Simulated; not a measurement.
WN2 (started from an entry of an open crystallographic database), relaxed with r2SCAN+rVV10, was run in a PAW code under altered settings. All numbers are computed, without spin polarisation but where a row says otherwise.

```yaml
crystal:
  lattice:
    - [1.50215, 0.86727, 4.73870]
    - [-1.50215, 0.86727, 4.73870]
    - [0.00000, -1.73453, 4.73870]
  atoms:
    - { symbol: W, position: [0.00000, 0.00000, 0.00000] }
    - { symbol: N, position: [0.26109, 0.26109, 0.26109] }
    - { symbol: N, position: [0.73891, 0.73891, 0.73891] }
```

The base run's other keys:
```yaml
kpoints:
  mp_grid: { grid: [4, 4, 4] }
hamiltonian:
  xc: hse06
scf:
  occupations: { method: fixed }
  n_extra_bands: 4
```

It takes 22 iterations with 693 plane waves at 420 eV and 13 k points, and leaves a mean stress of -1.51 GPa. The gap over this mesh is 0.937 eV. It ran on 4 threads of Arm Neoverse N1 (shared host).

Outcomes, with energy and stress as changes against the base:

| setting | outcome | ΔF (meV/atom) | Δ mean stress (GPa) | gap on the mesh (eV) | iterations | wall time |
| --- | --- | --- | --- | --- | --- | --- |
| PBE hybrid, exx coeff 0.3, omega 0.1 1/Å | converged | – | -2.0 | 1.477 | 25 | 12 s |
| PBE hybrid, exx coeff 0.1, omega 0.3 1/Å | converged | – | +5.1 | 0.438 | 14 | 9 s |
| PBE hybrid, exx coeff 1.0, omega 0.2078 1/Å | converged | – | -21.4 | 3.920 | 36 | 17 s |
| PBE hybrid, exx coeff 0.05, unscreened | converged | – | +6.6 | 0.514 | 13 | 8.6 s |
| PBE hybrid, exx coeff 1.5, omega 0.3 1/Å | refused | – | – | – | – | 0.04 s |
| basis.xc_grid: 3 | converged | 0.0 | 0.0 | 0.937 | 21 | 12 s |

A dash marks a value that wasn't obtained or can't be compared. Stress is positive in compression. The base took 11 s.

- PBE hybrid, exx coeff 0.3, omega 0.1 1/Å. That is 30 % exact exchange, screened with ω = 0.1 1/Å, against HSE06's 25 % screened at 0.208 1/Å. The mean stress moves by -2.0 GPa and the gap on the mesh by +0.541 eV (to 1.477). Totals of different functionals aren't comparable. The program warns that on this mesh the truncation of the exchange isn't bounded, so part of the change can be an error of the mesh.
- PBE hybrid, exx coeff 0.1, omega 0.3 1/Å. That is 10 % exact exchange, screened with ω = 0.3 1/Å, against HSE06's 25 % screened at 0.208 1/Å. The mean stress moves by +5.1 GPa and the gap on the mesh by -0.499 eV (to 0.438). Totals of different functionals aren't comparable.
- PBE hybrid, exx coeff 1.0, omega 0.2078 1/Å. That is 100 % exact exchange, screened with ω = 0.2078 1/Å, against HSE06's 25 % screened at 0.208 1/Å. The mean stress moves by -21.4 GPa and the gap on the mesh by +2.983 eV (to 3.920). Totals of different functionals aren't comparable. The program warns that on this mesh the truncation of the exchange isn't bounded, so part of the change can be an error of the mesh.
- PBE hybrid, exx coeff 0.05, unscreened. That is 5 % exact exchange, at all ranges, against HSE06's 25 % screened at 0.208 1/Å. The mean stress moves by +6.6 GPa and the gap on the mesh by -0.423 eV (to 0.514). Totals of different functionals aren't comparable.
- PBE hybrid, exx coeff 1.5, omega 0.3 1/Å. The program doesn't start. Error: invalid value for `hamiltonian.xc.exx.coeff`: must be finite and in (0, 1]; got 1.5

Within 1 meV an atom, 0.1 GPa and 0.005 eV of the base stay: basis.xc_grid: 3.

No spin-orbit coupling is included; it can move band edges with weight on the heavy atoms by tenths of an eV.

The stress of a hybrid is loosely converged in these runs.

The meshes of the hybrids are coarse, so their gaps aren't converged to the digits shown.
